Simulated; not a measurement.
**GaAs with Se replacing As — gradients around a point defect**

Defect: Se replacing As, cell charge +1, 54 atoms; a supercell of GaAs (zinc blende type, F-43m) built from a structure deposited in the COD, with the ions relaxed around the defect (PBE).

Space group F-43m (No. 216); a = 16.9611 Å.

```csv
site,Wyckoff,site symmetry,x,y,z
Ga1,16e,.3m,0.4131,0.0869,0.4131
Ga3,24g,2.mm,0.7500,0.0840,0.7500
Ga5,48h,..m,0.7509,0.9169,0.5831
Ga14,4d,-43m,0.7500,0.7500,0.7500
Ga18,16e,.3m,0.0833,0.5833,0.9167
Se,4a,-43m,0.5000,0.0000,0.5000
As29,48h,..m,0.6671,0.9989,0.6671
As32,16e,.3m,0.8332,0.8332,0.6668
As36,16e,.3m,0.1665,0.6665,0.8335
As42,24f,2.mm,0.0000,0.6663,0.0000
```

One atom of each set is listed; the run and its k-mesh use a cell of 54 atoms with edges of 11.99, 11.99, 11.99 Å.

All values are calculated (DFT, PBE, plane waves and PAW (field gradients read without the response of the frozen cores, which leaves them typically 4 to 6 % off), scalar-relativistic, 420 eV cutoff, Γ-centred 3×3×3 k-points, Fermi–Dirac smearing 0.01 eV, cell charge +1), not measured.

V_zz is the principal component of the electric field gradient with the largest magnitude, η = (V_xx − V_yy)/V_zz and C_Q = eQV_zz/h.

Moments used: Q(69Ga) = 171.0 mb; Q(75As) = 311.0 mb. A dash for C_Q marks nuclei without such a moment.

Task: What gradients do the nuclei at and around the defect feel?

Result: The run is not spin-polarised.

```csv
site,atoms alike,distance (Å),to the next image (Å),V_zz (10²¹ V/m²),η,C_Q (MHz)
Se,1,0.00,11.99,0.00,–,–
Ga1,4,2.55,10.02,8.50,0.00,35.2
As29,12,4.01,7.99,2.06,0.27,15.5
Ga5,12,4.70,8.36,-0.55,0.77,-2.26
As42,6,5.66,8.94,0.30,0.93,2.23
Ga3,6,6.16,6.16,0.68,0.93,2.81
As32,4,6.92,6.92,-0.22,0.00,-1.62
As36,4,6.92,6.92,-0.31,0.00,-2.31
Ga14,1,7.34,7.34,0.00,–,0
Ga18,4,7.35,7.35,0.073,0.00,0.300
```

In the pure host every site is cubic and has no gradient, so all of these come from the defect and its images.

The impurity has 4 Ga at 2.55 Å.

The defect repeats with the cell of 54 atoms, so it feels its images. Ga3, As32, As36, Ga14 and Ga18 lie about as near to a second image as to the first, so V_zz and η there (zeros too) aren't those beside a lone defect. The relaxation keeps the site symmetry -43m of the start, so the impurity can't leave its site; a start off the site could end lower. A uniform background compensates the cell's charge. With a gap of 0.5 eV on this mesh, small gradients can still move by 0.1 × 10²¹ V/m² or more as the k-mesh gets denser. Where η is near 1 the sign of V_zz means little.

Cost: the run behind this (54 atoms in its input) took 3.3 min of wall time on 4 threads of Intel Xeon 6975P-C (Granite Rapids), with a peak memory of 5.5 GiB. Launch command: `dft run input.yaml --threads 4 --pin off --max-ram 8192MiB --backend cpu --events-out ev --progress --plain --runs-dir out`. The machine was shared, so the time is rough. The program was a development build.
